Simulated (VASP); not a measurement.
Wanted: the native input for a VASP 6.6.1 run.

- Task: single point
- Functional: PBE
- Potentials or basis: VASP PAW PBE potentials, release 64 (Zn, Cu)
- Cutoff: 520 eV
- k mesh: 16 × 16 × 16
- Occupations: gaussian, width 0.15 eV
- Spin: no spin polarisation
- Dipole correction: no
- Further INCAR settings: ALGO = Fast; EDIFF = 1e-07; NBANDS = 18

The structure of ZnCu lies in POSCAR:

```
ZnCu
1.0
    3.0123811649     -0.3691505450     -0.3691505450
   -0.3691505450      3.0123811649     -0.3691505450
   -0.3691505450     -0.3691505450      3.0123811649
Zn Cu
1 1
Direct
    0.5000000000      0.5000000000      0.5000000000
    0.0000000000      0.0000000000      0.0000000000
```

The cell isn't the ideal one: volume 13.002 Å^3 an atom, length along [111] over the lengths across it, relative to the cubic cell 0.6725.

The input as run:

INCAR

```
PREC = Accurate ; ENCUT = 520
EDIFF = 1E-7 ; ISMEAR = 0
SIGMA = 0.15 ; LREAL = F
LASPH = T ; NELM = 100
ALGO = Fast ; ISIF = 2
LWAVE = F ; LCHARG = T
GGA = PE ; LELF = T
LVHAR = T ; NBANDS = 18
```

KPOINTS

```
Automatic mesh
0
Gamma
  16 16 16
```

Potentials or basis: VASP PAW PBE potentials, release 64 (Zn, Cu).

Launch:

```sh
$ cat potpaw_PBE.64/Zn/POTCAR potpaw_PBE.64/Cu/POTCAR > POTCAR
$ mpirun -np 1 vasp_std > vasp.out
```

Results of the run:

```yaml
Pressure: 44.2 GPa
Band_gap_on_the_k_mesh: none (metal or under the smearing width)
```

Caveat: the pressure on the cell as given is tens of GPa.

It took 62 s on 1 thread of Intel(R) Xeon(R) 6975P-C (Granite Rapids) (shared host), peak memory 0.31 GiB.
